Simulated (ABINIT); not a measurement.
The system is HgS.

```
CELL_PARAMETERS angstrom
0.00000 2.92585 2.92585
2.92585 0.00000 2.92585
2.92585 2.92585 0.00000
ATOMIC_POSITIONS crystal
Hg 0.00000 0.00000 0.00000
S 0.75000 0.75000 0.75000
```

Measurements of this composition are mostly on another form, of space group No. 152.

Base run:

```yaml
Program: ABINIT 10.8.3 (patched build)
Functional: BP86
Potentials_or_basis: PseudoDojo NC SR PBE v0.4.1 standard
Cutoff: 898 eV
k_mesh: 8 × 8 × 8
Occupations: fermi-dirac, width 0.05 eV
Spin: no spin polarisation
```

Its results: band gap on the k mesh none (metal or under the smearing width); pressure 4.6 GPa.

Problem. The run is repeated on the same cell with these changes: functional from BP86 to LDA-PZ; potentials or basis from PseudoDojo NC SR PBE v0.4.1 standard to JTH PAW LDA v2.0; cutoff from 898 eV to 544 eV; valence electrons from 26 to 18. What comes out?

Solution. Band gap on the k mesh none (metal or under the smearing width); pressure -1.2 GPa.

Caveats: spin-orbit coupling is left out, which moves the levels of the heavy elements; the potentials were made for another functional, which shifts forces and pressure (some runs).

Wall-clock times with 2 atoms in the input: LDA-PZ band structure, 2.3 min; BP86 band structure, 4.6 min. They ran on one thread of Arm Neoverse V1. Launch command: `abinit run.abi > log 2>&1`. Each time covers all that its run computed. The hosts were shared with other jobs, which can slow a run.
